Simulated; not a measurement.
ReSe2:

```xyz
12
Lattice="6.6065 0.0000 0.0000 -3.2505 5.8811 0.0000 -1.7332 -1.2021 6.3880" Properties=species:S:1:pos:R:3 pbc="T T T"
Re   -1.4743    3.4930    3.2304
Re    3.0970    1.1860    3.1576
Re    1.4531    3.4964    3.2342
Re    0.1697    1.1826    3.1537
Se   -3.2875    4.8131    1.8595
Se    4.9103   -0.1341    4.5284
Se   -3.3100    2.8169    4.9698
Se    4.9327    1.8621    1.4181
Se   -0.0416    2.8296    4.9647
Se    1.6643    1.8494    1.4232
Se    0.0158    4.8131    1.8595
Se    1.6070   -0.1341    4.5284
```

| Property | Result |
| --- | --- |
| Program | unnamed code |
| Task | relaxation of cell and atoms |
| Functional | LDA |
| Potentials or basis | built-in PAW |
| Cutoff | 420 eV (not typed: the program's choice for these potentials) |
| k mesh | 5 × 5 × 4 |
| Occupations | fermi-dirac, width 0.05 eV |
| Spin | no spin polarisation |

At the start: volume 20.68 Å³/atom.

Task: How do energy, volume and symmetry change on relaxing?

Result: It ends after 8 steps and the volume is 20.18 Å³/atom (-2.4 %); space group P-1 (No. 2, to 0.05 Å).

Step by step:
```tsv
step	energy change (eV)	largest force (eV/Å)	volume (Å³)
1	0.0000	2.2815	248.19
2	-1.0167	1.2738	238.81
3	-1.1567	0.2122	244.40
4	-1.1673	0.1607	242.76
5	-1.1711	0.0467	241.70
6	-1.1716	0.0254	242.09
7	-1.1717	0.0046	242.18
8	-1.1701	0.0045	242.18
```

Final structure:
```cif
data_structure
_symmetry_space_group_name_H-M 'P 1'
_symmetry_Int_Tables_number 1
_cell_length_a 6.5384
_cell_length_b 6.7214
_cell_length_c 6.7380
_cell_angle_alpha 95.360
_cell_angle_beta 103.468
_cell_angle_gamma 119.768
_cell_volume 242.18
loop_
_atom_site_label
_atom_site_type_symbol
_atom_site_fract_x
_atom_site_fract_y
_atom_site_fract_z
_atom_site_occupancy
Re1 Re 0.25231 0.68371 0.50943 1
Re2 Re 0.74769 0.31629 0.49057 1
Re3 Re 0.69752 0.70964 0.50274 1
Re4 Re 0.30248 0.29036 0.49726 1
Se1 Se 0.01346 0.84907 0.30572 1
Se2 Se 0.98654 0.15093 0.69428 1
Se3 Se 0.02246 0.68127 0.76183 1
Se4 Se 0.97754 0.31873 0.23817 1
Se5 Se 0.52645 0.63951 0.79529 1
Se6 Se 0.47355 0.36049 0.20471 1
Se7 Se 0.49614 0.87596 0.27768 1
Se8 Se 0.50386 0.12404 0.72232 1
```

Caveat: the plane-wave basis is chosen anew once the cell has moved, so the energies of steps on either side of that aren't comparable; the PAW data sets come from PBE, with cores solved anew for the run's functional, which leaves a small shift of forces and pressure.

Cost: the LDA cell relaxation behind this (12 atoms in its input) needed 6 min on 4 threads of Intel Xeon at 2.5 GHz (Skylake/Cascade Lake), with a peak memory of 1.5 GiB. The command was `dft run input.yaml --threads 4 --pin off --max-ram 11264MiB --backend cpu --events-out ev --progress --plain --runs-dir out`. The host was shared, and the program was a development build.
